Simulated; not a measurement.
## ZnSe: pressure and energy above lowest point against volume scale

Free energy against uniform scaling of the volume at fixed shape and fractions; periodic cell, basis, potentials, k mesh and filling as listed. The results are calculated, by an electronic-structure code.

The cell before it is scaled or strained (space group P4/nmm, No. 129):
```
CELL_PARAMETERS angstrom
4.10770 0.00000 0.00000
0.00000 4.10770 0.00000
0.00000 0.00000 6.07040
ATOMIC_POSITIONS crystal
Zn 0.00000 0.00000 0.00000
Zn 0.50000 0.50000 0.00000
Se 0.00000 0.50000 0.24628
Se 0.50000 0.00000 0.75372
```

Settings of every row: functional r2SCAN; dispersion none; potentials PAW; wave cutoff 600 eV; density cutoff 2400 eV; k mesh 4x4x3; k shift 0x0x0; occupations fixed; smearing width 0 eV; spin none.

Limits: a layered crystal: even scaling strains the bonds within the layers, so this curve is stiffer than the crystal under pressure; the cell comes from a prototype or a list of computed structures and needn't be the stable phase.

```
row  volume scale  V (Å³/atom)  pressure (GPa)  energy above lowest point (meV/atom)
  1          0.92       23.558            3.01                                   9.8
  2        0.9467       24.242             1.1                                   1.1
  3        0.9733       24.923           -0.54                                     0
  4             1       25.607           -1.96                                   5.4
  5        1.0267        26.29           -3.18                                  16.4
  6        1.0533       26.972               ?                                     ?
  7          1.08       27.655           -5.13                                  52.2
```

Question: what pressure and energy above lowest point should row 6 give?

Worked fit of pressure. Take u = (V_r/V)^(2/3) − 1 with V_r = 25.265 Å³ an atom, which is twice the finite (Eulerian) strain; such expansions in the strain, on which the Birch-Murnaghan equation of state is built, carry the rest volume and the bulk modulus. The shown rows have u = 0.04774, 0.02794, 0.00913, -0.00892, -0.02616, -0.05848. Least squares give pressure = −1.277 + 78.59 × u + 226.8 × u² + 165 × u³ GPa; a parabola predicts inner rows, each left out in turn, worse (root mean square 0.0078 against 0.0005 GPa). All shown rows lie on it to the printed digit. The pressure vanishes at u = 0.0155, or V = 24.69 Å³ an atom, and there the bulk modulus at fixed shape and fractions is B = −V dP/dV = (2/3)(1 + u) dP/du = 58.1 GPa. Letting shape and atoms relax would as a rule lower it, by much in layered, chain or molecular crystals. The withheld row has u = -0.04265, so the fit gives −1.277 + 78.59 × (-0.04265) + 226.8 × (-0.04265)² + 165 × (-0.04265)³ = -4.23 GPa.

The calculation gave -4.23 GPa. The fit meets it to the printed digit.

Worked fit of energy above lowest point. Take u = (V_r/V)^(2/3) − 1 with V_r = 25.265 Å³ an atom, which is twice the finite (Eulerian) strain; such expansions in the strain, on which the Birch-Murnaghan equation of state is built, carry the rest volume and the bulk modulus. The shown rows have u = 0.04774, 0.02794, 0.00913, -0.00892, -0.02616, -0.05848. Least squares give energy above lowest point = 1.94 − 301.5 × u + 9663 × u² + 2100 × u³ meV/atom; a parabola predicts inner rows, each left out in turn, worse (root mean square 0.099 against 0.0097 meV/atom). All shown rows lie on it to the printed digit. Its lowest point lies at u = 0.0155, or V = 24.69 Å³ an atom, and the curvature there gives the bulk modulus at fixed shape and fractions, B = (4/9)(1 + u)² E″(u)/V = 58.1 GPa. Letting shape and atoms relax would as a rule lower it, by much in layered, chain or molecular crystals. The withheld row has u = -0.04265, so the fit gives 1.94 − 301.5 × (-0.04265) + 9663 × (-0.04265)² + 2100 × (-0.04265)³ = 32.2 meV/atom.

The calculation gave 32.2 meV/atom. The fit meets it to the printed digit.

Run times: 7 timed runs behind this (inputs of 4 atoms) took 7.2 to 8.6 s of wall time each (median 8.4 s), on one thread of Intel Xeon Platinum 8259CL (Skylake/Cascade Lake). The hosts were shared, so the times are rough. The program was a development build.
